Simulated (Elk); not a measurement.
# Zn: equation of state with PBEsol

Crystal: Zn.

```xyz
2
Lattice="2.6700 0.0000 0.0000 -1.3350 2.3123 0.0000 0.0000 0.0000 4.9660" Properties=species:S:1:pos:R:3 pbc="T T T"
Zn    1.3350    0.7708    3.7245
Zn    0.0000    1.5415    1.2415
```

- Program: Elk 11.2.3 (patched build)
- Task: equation of state
- Functional: PBEsol
- Potentials or basis: APW+lo converged
- rgkmax: 10
- k mesh: 11 × 11 × 6
- Occupations: fermi-dirac, width 0.05 eV
- Spin: no spin polarisation
- Muffin-tin radii: Zn 2.36 bohr
- gmaxvr: 20
- lmaxapw: 10
- lmaxo: 10
- nrmtscf: 1.5
- nxlo: 2
- lorbcnd: yes
- nempty: 8
- epspot: 1e-06
- epsengy: 1e-05
- maxscl: 120
- tforce: yes

```yaml
Equilibrium_volume: "14.23 Å³/atom (rough: see the caveat)"
Bulk_modulus_at_fixed_shape_and_positions: 92 GPa (rough)
```

Energy against volume, from the lowest point:
| volume (Å³/atom) | energy (meV/atom) |
| --- | --- |
| 14.410 | 0.00 |
| 14.716 | 3.82 |
| 15.023 | 10.72 |
| 15.330 | 20.31 |
| 15.636 | 32.23 |
| 15.943 | 46.24 |
| 16.249 | 61.99 |

All runs of the series together: 10 min on 2 threads of Arm Neoverse V1 (shared host).

Caveat: the minimum lies near or beyond the end of the volumes run; the cell was scaled at fixed shape and fractional positions, which overstates the stiffness of a crystal with free parameters, most of all of layers and chains.
